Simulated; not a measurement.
**PdTe (TePd-type): zero-pressure volume and bulk modulus with PBE + D3(BJ)-ATM**

Aim: take the cell of PdTe (TePd-type) to zero pressure with PBE + D3(BJ)-ATM, then fit an equation of state.

Method: DFT PBE + D3(BJ)-ATM, scalar-relativistic, plane waves, PAW.

**Measured values to compare with.**

From “Evidence for Unconventional Superconductivity and Nontrivial Topology in PdTe”, 2023, arxiv:2304.14453, for a powder of PdTe: lattice constant a 4.152 ± 0.002 Å.

How close the calculation comes is told below.

### 1 The structure to begin with

Symmetry: P6_3/mmc, No. 194, hexagonal system. Conventional cell: a = 4.163 Å, b = 4.163 Å, c = 5.643 Å, α = 90.00°, β = 90.00°, γ = 120.00°. Te (site symmetry -6m2) has 6 Pd at 2.79 Å in its first shell of neighbours. Around Pd (site symmetry -3m) lie 6 Te at 2.79 Å and 2 Pd at 2.82 Å.

Structure file:

```xyz
4
Lattice="4.1628 0.0000 0.0000 -2.0814 3.6051 0.0000 0.0000 0.0000 5.6428" Properties=species:S:1:pos:R:3 pbc="T T T"
Te    0.0000    2.4034    1.4107
Te    2.0814    1.2017    4.2321
Pd    0.0000    0.0000    0.0000
Pd    0.0000    0.0000    2.8214
```

An earlier run on this cell at PBE gave 4.38 GPa at 21.171 Å³/atom (6×6×4 mesh), no gap, no moment left. The cell is compressed at this level.

### 2 At the given cell

input.yaml

```yaml
crystal:
  lattice:
    - [4.1627984364, 1.0e-10, 0.0]
    - [-2.0813992183, 3.6050891967, 0.0]
    - [0.0, 0.0, 5.6427756867]
  atoms:
    - { symbol: Te, position: [0.3333333333, 0.6666666667, 0.25] }
    - { symbol: Te, position: [0.6666666667, 0.3333333333, 0.75] }
    - { symbol: Pd, position: [0.0, 0.0, 0.0], spin: 0.05 }
    - { symbol: Pd, position: [0.0, 0.0, 0.5], spin: 0.05 }
basis:
  ecutwfc: 420
  ecutrho_ratio: 4
kpoints:
  mp_grid: { grid: [6, 6, 4] }
hamiltonian:
  xc: pbe
  dispersion: d3bjatm
scf:
  occupations: { method: gaussian, width: 0.05 }
output:
  forces: true
  stress: true
  eigenvalues: true
  populations: true
magnetization:
  spin_polarized: true
relax:
  f_tol: 0.02
  max_steps: 40
  cell: { stress_tol: 0.2, fix: [volume] }
checkpoint:
  read: start.run
  write: ck
  compress: false
  write_wavefunctions: false
  write_every: 100000
```

start.run holds the state of a PBE run on this cell.

Started as:

```sh
$ dft run input.yaml --threads 4 --pin off --max-ram 8192MiB --backend cpu --events-out ev --progress --plain --runs-dir out
```

Log (excerpt; [...] marks lines left out):

```text
Warning: RAYON_NUM_THREADS=4 ignored (pool sized by the plan → 4); use --threads N
[...]
Pseudopotentials: kind: paw
Pseudopotential: Te, paw, valence charge 16, recommended cutoff 420 eV (normal), Te.paw
Pseudopotential: Pd, paw, valence charge 18, recommended cutoff 420 eV (normal), Pd.paw
Functional definition: PBE
[...]
Crystal: 4 atoms, lattice volume = 84.683 Å³
Basis set: ecut = 420 eV, 1645 PW (Γ), exchange–correlation on 60×60×80 points (8 copies of the dense FFT grid, shifted against one another)
Bands: 41, of which v1, the nominal top of the filled ones, is band 34 counted from 1 (33 counted from 0)
Symmetry: 24 space group operations
Space group: P63/mmc (ITA 194), of the structure as read, at distance tolerance 4.4e-5 Å
Magnetic group: BNS 194.263 (UNI 1493), of the structure as read, at distance tolerance 4.4e-5 Å
k-points: 21 of 144
[...]
Starting moments: Σ|m| = 0.1 μB on 2 of 4 sites; this step starts from the density that it was given
[...]
SCF iter   1: F=—  HF=-27909.045904 eV  |F-HF|=—  |Δ(HF+E_count)|=         —  Δρ=5.11e-7 (↑5.11e-7 ↓4.89e-7)  dr2=3.23e-10  dr2_m=1.59e-12  M=0.000 μB ∫|m|=0.000 μB  β_m=0.30  ethr=2.22e-8  ⟨swp⟩=4.2  Hψ=12450  notcnv=0
[...]
spin=Collinear: Resta preconditioning applied to the charge; magnetization (m = ρ↑ − ρ↓) channel mixes plain (no charge-response kernel on spin).
[...]
WARN: the starting moments were not kept: the SCF closed with an absolute magnetisation of 5.9e-6 μB, where they sum to 0.1 μB in size (2 sites). That is at most 0.1 of that sum. Measured as dr2_m measures the in/out step, that magnetisation stands 3.6e-12 eV from none, at or under the [...]
Per-site moments (μB) at R_I (Å): [(5.797118175295711e-7, 1.1495624039972727), (5.797118174863014e-7, 1.1495624039972727), (8.021721007862972e-7, 1.1495624039972727), (8.02172100786886e-7, 1.1495624039972727)]
Free energy (F): -27909.045904 eV
[...]
E sigma→0 (E₀):  -27909.041912 eV
Entropy (-TS):   -0.007984 eV (-1.996 meV/atom)
Fermi energy:    14.917896 eV
[...]
--- Forces (eV/Å), atoms counted from 1 ---
  atom   1  Te     0.00000000    -0.00000000     0.00000000
  atom   2  Te    -0.00000000     0.00000000     0.00000000
  atom   3  Pd     0.00000000    -0.00000000    -0.00000000
  atom   4  Pd     0.00000000    -0.00000000     0.00000000
[...]
--- Stress (GPa, compression-positive) ---
        0.493542      -0.000000       0.000000
       -0.000000       0.493542       0.000000
        0.000000       0.000000       0.681972
  P = ⅓ Tr σ = 0.5564 GPa (5.564 kbar)
--- Band table (eV; the first three rows and the last of 42) ---
[...]
--- Relaxed structure (1 steps of the walk, 1 accepted, 1 SCFs on fresh bases) ---
  F+E_penalty+E_count = -27909.04590373 eV   max|allowed force component| = 2.168e-18 eV/Å   (the final SCF, on the basis selected at the relaxed cell)
  cell:  # Å, volume = 84.6826 Å³
    - [4.1627984363962245, 1.0773496802510912e-10, 0.0]
    - [-2.0813992182914136, 3.6050891966994025, 0.0]
    - [0.0, 0.0, 5.6427756867]
  atoms:
    - { symbol: Te, position: [0.3333333333333333, 0.6666666666666667, 0.24999999999999997] }
    - { symbol: Te, position: [0.6666666666666666, 0.33333333333333326, 0.75] }
    - { symbol: Pd, position: [0.0, 0.0, 0.0] }
    - { symbol: Pd, position: [0.0, 0.0, 0.49999999999999994] }
--- Löwdin populations: 4 sites ---
  site symbol       q [e]    m [muB]
     0     Te     16.4061     0.0000
     1     Te     16.4061     0.0000
     2     Pd     17.3406     0.0000
     3     Pd     17.3406     0.0000
  spilling = 0.007449 (of n_electrons = 68.000000)
```

It took 4.7 s on 4 threads of Arm Neoverse V1, shared host; peak memory 0.47 GiB.

How the relaxation went:

```
step  energy from step 1 (meV/atom)  largest force component (eV/Å)  pressure (GPa)  volume (Å³/atom)
   1                            0.0                           0.000            0.56            21.171
   2                            0.0                           0.000            0.56            21.171
```

Step 1 is the start. Step 2 repeats the geometry before it on a plane-wave basis chosen anew for the final cell, which leaves the energy as it was. The run keeps the 24 symmetry operations that it found, so it can't reach a distortion that breaks them.

This gives: volume 21.171 Å³/atom, pressure 0.56 GPa, metallic, no moment left.

### 3 Stepping to 21.255 Å³/atom

input.yaml, as its differences from that of step 2:

```diff
@@ -2,5 +2,5 @@
   lattice:
-    - [4.1627984364, 1.0e-10, 0.0]
-    - [-2.0813992183, 3.6050891967, 0.0]
-    - [0.0, 0.0, 5.6427756867]
+    - [4.1683414502, 1.0e-10, 0.0]
+    - [-2.0841707252, 3.6098895875, 0.0]
+    - [0.0, 0.0, 5.6502893782]
   atoms:
@@ -28,10 +28,4 @@
 relax:
-  f_tol: 0.02
+  f_tol: 0.01
   max_steps: 40
-  cell: { stress_tol: 0.2, fix: [volume] }
-checkpoint:
-  read: start.run
-  write: ck
-  compress: false
-  write_wavefunctions: false
-  write_every: 100000
+  cell: { stress_tol: 0.1, fix: [volume] }
```

Started as:

```sh
$ dft run input.yaml --threads 4 --pin off --max-ram 8192MiB --backend cpu --events-out ev --progress --plain --runs-dir out
```

Log (excerpt; [...] marks lines left out):

```text
Warning: RAYON_NUM_THREADS=4 ignored (pool sized by the plan → 4); use --threads N
[...]
[... 4 set-up lines as earlier in the session ...]
[...]
Crystal: 4 atoms, lattice volume = 85.021 Å³
Basis set: ecut = 420 eV, 1645 PW (Γ), exchange–correlation on 60×60×80 points (8 copies of the dense FFT grid, shifted against one another)
Bands: 41, of which v1, the nominal top of the filled ones, is band 34 counted from 1 (33 counted from 0)
[... 2 set-up lines as earlier in the session ...]
Magnetic group: BNS 194.263 (UNI 1493), of the structure as read, at distance tolerance 4.4e-5 Å
k-points: 21 of 144
[...]
Starting moments: Σ|m| = 0.1 μB on 2 of 4 sites
[...]
WARN: the starting moments were not kept: the SCF closed with an absolute magnetisation of 3.1e-5 μB, where they sum to 0.1 μB in size (2 sites). That is at most 0.1 of that sum. Measured as dr2_m measures the in/out step, that magnetisation stands 1.0e-10 eV from none, at or under the [...]
        0.139095      -0.000000       0.000000
       -0.000000       0.139095       0.000000
        0.000000       0.000000       0.088276
  P = ⅓ Tr σ = 0.1222 GPa (1.222 kbar)
--- Band table (eV; the first three rows and the last of 42) ---
[...]
--- Relaxed structure (2 steps of the walk, 2 accepted, 1 SCFs on fresh bases) ---
  F+E_penalty+E_count = -27909.04669574 eV   max|allowed force component| = 1.590e-18 eV/Å   (the final SCF, on the basis selected at the relaxed cell)
  cell:  # Å, volume = 85.0213 Å³
    - [4.164089203556484, 1.0762486670243086e-10, 0.0]
    - [-2.0820446018714485, 3.606207033850613, 0.0]
    - [0.0, 0.0, 5.661835092283292]
  atoms:
    - { symbol: Te, position: [0.33333333333333337, 0.6666666666666669, 0.25] }
    - { symbol: Te, position: [0.6666666666666669, 0.3333333333333333, 0.7500000000000001] }
    - { symbol: Pd, position: [1.686373006964813e-35, 2.7787235220805695e-37, 0.0] }
    - { symbol: Pd, position: [1.686373006964813e-35, 2.7787235220805695e-37, 0.5] }
--- Löwdin populations: 4 sites ---
  site symbol       q [e]    m [muB]
     0     Te     16.4079     0.0000
     1     Te     16.4079     0.0000
     2     Pd     17.3398     0.0000
     3     Pd     17.3398     0.0000
  spilling = 0.007421 (of n_electrons = 68.000000)
```

Run time: 8.4 s. Hardware: 4 threads of Arm Neoverse V1, shared host; peak memory 0.48 GiB.

The steps of the relaxation:

```
step  energy from step 1 (meV/atom)  largest force component (eV/Å)  pressure (GPa)  volume (Å³/atom)
   1                            0.0                           0.000            0.11            21.255
   2                            0.0                           0.000            0.12            21.255
   3                            0.0                           0.000            0.12            21.255
```

Step 1 is the start. Step 3 repeats the geometry before it on a plane-wave basis chosen anew for the final cell, which leaves the energy as it was.

This gives: volume 21.255 Å³/atom, pressure 0.12 GPa, no gap, no moment left.

### 4 Volume × 0.98 of the new zero

input.yaml, as its differences from that of step 3:

```diff
@@ -2,5 +2,5 @@
   lattice:
-    - [4.1683414502, 1.0e-10, 0.0]
-    - [-2.0841707252, 3.6098895875, 0.0]
-    - [0.0, 0.0, 5.6502893782]
+    - [4.1361414541, 1.0e-10, 0.0]
+    - [-2.0680707271, 3.5820035728, 0.0]
+    - [0.0, 0.0, 5.6238350541]
   atoms:
```

Started as:

```sh
$ dft run input.yaml --threads 4 --pin off --max-ram 8192MiB --backend cpu --events-out ev --progress --plain --runs-dir out
```

Log (excerpt; [...] marks lines left out):

```text
Warning: RAYON_NUM_THREADS=4 ignored (pool sized by the plan → 4); use --threads N
[...]
[... 4 set-up lines as earlier in the session ...]
[...]
Crystal: 4 atoms, lattice volume = 83.321 Å³
Basis set: ecut = 420 eV, 1615 PW (Γ), exchange–correlation on 60×60×80 points (8 copies of the dense FFT grid, shifted against one another)
Bands: 41, of which v1, the nominal top of the filled ones, is band 34 counted from 1 (33 counted from 0)
[... 2 set-up lines as earlier in the session ...]
Magnetic group: BNS 194.263 (UNI 1493), of the structure as read, at distance tolerance 4.4e-5 Å
k-points: 21 of 144
[...]
Starting moments: Σ|m| = 0.1 μB on 2 of 4 sites
[...]
WARN: the starting moments were not kept: the SCF closed with an absolute magnetisation of 2.8e-5 μB, where they sum to 0.1 μB in size (2 sites). That is at most 0.1 of that sum. Measured as dr2_m measures the in/out step, that magnetisation stands 8.0e-11 eV from none, at or under the [...]
        2.451490       0.000000       0.000000
        0.000000       2.451490       0.000000
        0.000000       0.000000       2.493962
  P = ⅓ Tr σ = 2.4656 GPa (24.656 kbar)
--- Band table (eV; the first three rows and the last of 42) ---
[...]
--- Relaxed structure (2 steps of the walk, 2 accepted, 1 SCFs on fresh bases) ---
  F+E_penalty+E_count = -27909.03318813 eV   max|allowed force component| = 9.830e-18 eV/Å   (the final SCF, on the basis selected at the relaxed cell)
  cell:  # Å, volume = 83.3209 Å³
    - [4.139244210026247, 7.892663750707919e-11, 0.0]
    - [-2.0696221050814763, 3.5846906383109176, 0.0]
    - [0.0, 0.0, 5.61540701901769]
  atoms:
    - { symbol: Te, position: [0.3333333333333333, 0.6666666666666666, 0.25] }
    - { symbol: Te, position: [0.6666666666666667, 0.33333333333333326, 0.75] }
    - { symbol: Pd, position: [-9.346429831495753e-36, -1.4540848428231785e-34, 0.0] }
    - { symbol: Pd, position: [-8.608823180194174e-36, -1.434482350960507e-34, 0.5] }
--- Löwdin populations: 4 sites ---
  site symbol       q [e]    m [muB]
     0     Te     16.4036     0.0000
     1     Te     16.4036     0.0000
     2     Pd     17.3420     0.0000
     3     Pd     17.3420     0.0000
  spilling = 0.007481 (of n_electrons = 68.000000)
```

It took 7.7 s on 4 threads of Arm Neoverse V1, shared host; peak memory 0.48 GiB.

The steps of the relaxation:

```
step  energy from step 1 (meV/atom)  largest force component (eV/Å)  pressure (GPa)  volume (Å³/atom)
   1                            0.0                           0.000            2.47            20.830
   2                            0.0                           0.000            2.47            20.830
   3                            0.0                           0.000            2.47            20.830
```

Step 1 is the start. Step 3 repeats the geometry before it on a plane-wave basis chosen anew for the final cell, which leaves the energy as it was. The run keeps the 24 symmetry operations that it found, so it can't reach a distortion that breaks them.

This gives: volume 20.830 Å³/atom, pressure 2.47 GPa, a metal on this mesh, no moment left.

### 5 Volume × 1.02 of the new zero

input.yaml, as its differences from that of step 4:

```diff
@@ -2,5 +2,5 @@
   lattice:
-    - [4.1361414541, 1.0e-10, 0.0]
-    - [-2.0680707271, 3.5820035728, 0.0]
-    - [0.0, 0.0, 5.6238350541]
+    - [4.1916667569, 1.0e-10, 0.0]
+    - [-2.0958333786, 3.6300898956, 0.0]
+    - [0.0, 0.0, 5.6993317817]
   atoms:
```

Started as:

```sh
$ dft run input.yaml --threads 4 --pin off --max-ram 8192MiB --backend cpu --events-out ev --progress --plain --runs-dir out
```

Log (excerpt; [...] marks lines left out):

```text
Warning: RAYON_NUM_THREADS=4 ignored (pool sized by the plan → 4); use --threads N
[...]
[... 4 set-up lines as earlier in the session ...]
[...]
Crystal: 4 atoms, lattice volume = 86.722 Å³
Basis set: ecut = 420 eV, 1657 PW (Γ), exchange–correlation on 60×60×80 points (8 copies of the dense FFT grid, shifted against one another)
Bands: 41, of which v1, the nominal top of the filled ones, is band 34 counted from 1 (33 counted from 0)
[... 2 set-up lines as earlier in the session ...]
Magnetic group: BNS 194.263 (UNI 1493), of the structure as read, at distance tolerance 4.4e-5 Å
k-points: 21 of 144
[...]
Starting moments: Σ|m| = 0.1 μB on 2 of 4 sites
[...]
WARN: the starting moments were not kept: the SCF closed with an absolute magnetisation of 3.5e-5 μB, where they sum to 0.1 μB in size (2 sites). That is at most 0.1 of that sum. Measured as dr2_m measures the in/out step, that magnetisation stands 1.2e-10 eV from none, at or under the [...]
--- Stress (GPa, compression-positive) ---
       -1.960916       0.000000       0.000000
        0.000000      -1.960916       0.000000
        0.000000       0.000000      -1.899176
  P = ⅓ Tr σ = -1.9403 GPa (-19.403 kbar)
--- Band table (eV; the first three rows and the last of 42) ---
[...]
--- Relaxed structure (1 steps of the walk, 1 accepted, 1 SCFs on fresh bases) ---
  F+E_penalty+E_count = -27909.03678801 eV   max|allowed force component| = 3.469e-18 eV/Å   (the final SCF, on the basis selected at the relaxed cell)
  cell:  # Å, volume = 86.7218 Å³
    - [4.191666756886068, 1.3660256556341769e-10, 0.0]
    - [-2.0958333785613354, 3.630089895593764, 0.0]
    - [0.0, 0.0, 5.6993317817]
  atoms:
    - { symbol: Te, position: [0.3333333333333333, 0.6666666666666666, 0.24999999999999997] }
    - { symbol: Te, position: [0.6666666666666667, 0.33333333333333326, 0.7499999999999999] }
    - { symbol: Pd, position: [0.0, 0.0, 0.0] }
    - { symbol: Pd, position: [0.0, 0.0, 0.49999999999999994] }
--- Löwdin populations: 4 sites ---
  site symbol       q [e]    m [muB]
     0     Te     16.4112     0.0000
     1     Te     16.4112     0.0000
     2     Pd     17.3379     0.0000
     3     Pd     17.3379     0.0000
  spilling = 0.007381 (of n_electrons = 68.000000)
```

It took 6.9 s on 4 threads of Arm Neoverse V1, shared host; peak memory 0.48 GiB.

Step by step:

```
step  energy from step 1 (meV/atom)  largest force component (eV/Å)  pressure (GPa)  volume (Å³/atom)
   1                            0.0                           0.000           -1.94            21.680
   2                            0.0                           0.000           -1.94            21.680
```

Step 1 is the start. Step 2 repeats the geometry before it on a plane-wave basis chosen anew for the final cell, which leaves the energy as it was. The run keeps the 24 symmetry operations that it found, so it can't reach a distortion that breaks them.

In short: volume 21.680 Å³/atom, pressure -1.94 GPa, no gap, no moment left.

### 6 Volume × 0.96 of the new zero

input.yaml, as its differences from that of step 5:

```diff
@@ -2,5 +2,5 @@
   lattice:
-    - [4.1916667569, 1.0e-10, 0.0]
-    - [-2.0958333786, 3.6300898956, 0.0]
-    - [0.0, 0.0, 5.6993317817]
+    - [4.1108923325, 1.0e-10, 0.0]
+    - [-2.0554461663, 3.5601371921, 0.0]
+    - [0.0, 0.0, 5.57694412]
   atoms:
```

Started as:

```sh
$ dft run input.yaml --threads 4 --pin off --max-ram 8192MiB --backend cpu --events-out ev --progress --plain --runs-dir out
```

Log (excerpt; [...] marks lines left out):

```text
Warning: RAYON_NUM_THREADS=4 ignored (pool sized by the plan → 4); use --threads N
[...]
[... 4 set-up lines as earlier in the session ...]
[...]
Crystal: 4 atoms, lattice volume = 81.620 Å³
Basis set: ecut = 420 eV, 1591 PW (Γ), exchange–correlation on 60×60×80 points (8 copies of the dense FFT grid, shifted against one another)
Bands: 41, of which v1, the nominal top of the filled ones, is band 34 counted from 1 (33 counted from 0)
[... 1 set-up line as earlier in the session ...]
Space group: P63/mmc (ITA 194), of the structure as read, at distance tolerance 4.3e-5 Å
Magnetic group: BNS 194.263 (UNI 1493), of the structure as read, at distance tolerance 4.3e-5 Å
k-points: 21 of 144
[...]
Starting moments: Σ|m| = 0.1 μB on 2 of 4 sites
[...]
WARN: the starting moments were not kept: the SCF closed with an absolute magnetisation of 1.0e-5 μB, where they sum to 0.1 μB in size (2 sites). That is at most 0.1 of that sum. Measured as dr2_m measures the in/out step, that magnetisation stands 1.0e-11 eV from none, at or under the [...]
  atom   4  Pd    -0.00000000     0.00000000     0.00000000
[...]
--- Stress (GPa, compression-positive) ---
        5.148799       0.000000      -0.000000
        0.000000       5.148799      -0.000000
       -0.000000      -0.000000       5.093408
  P = ⅓ Tr σ = 5.1303 GPa (51.303 kbar)
--- Band table (eV; the first three rows and the last of 42) ---
[...]
--- Relaxed structure (1 steps of the walk, 1 accepted, 1 SCFs on fresh bases) ---
  F+E_penalty+E_count = -27908.99321109 eV   max|allowed force component| = 5.782e-18 eV/Å   (the final SCF, on the basis selected at the relaxed cell)
  cell:  # Å, volume = 81.6205 Å³
    - [4.110892332489801, 7.886765673370182e-11, 0.0]
    - [-2.0554461663132018, 3.5601371921193987, 0.0]
    - [0.0, 0.0, 5.57694412]
  atoms:
    - { symbol: Te, position: [0.33333333333333337, 0.6666666666666669, 0.25] }
    - { symbol: Te, position: [0.6666666666666667, 0.33333333333333337, 0.75] }
    - { symbol: Pd, position: [0.0, 0.0, 0.0] }
    - { symbol: Pd, position: [0.0, 0.0, 0.5] }
--- Löwdin populations: 4 sites ---
  site symbol       q [e]    m [muB]
     0     Te     16.3999     0.0000
     1     Te     16.3999     0.0000
     2     Pd     17.3441     0.0000
     3     Pd     17.3441     0.0000
  spilling = 0.007531 (of n_electrons = 68.000000)
```

Wall time 5.9 s (4 threads of Arm Neoverse V1, shared host); peak memory 0.47 GiB.

Step by step:

```
step  energy from step 1 (meV/atom)  largest force component (eV/Å)  pressure (GPa)  volume (Å³/atom)
   1                            0.0                           0.000            5.13            20.405
   2                            0.0                           0.000            5.13            20.405
```

Step 1 is the start. Step 2 repeats the geometry before it on a plane-wave basis chosen anew for the final cell, which leaves the energy as it was. The run keeps the 24 symmetry operations that it found, so it can't reach a distortion that breaks them.

This gives: volume 20.405 Å³/atom, pressure 5.13 GPa, a metal on this mesh, no moment left.

(Continued in part 2 of 2.)
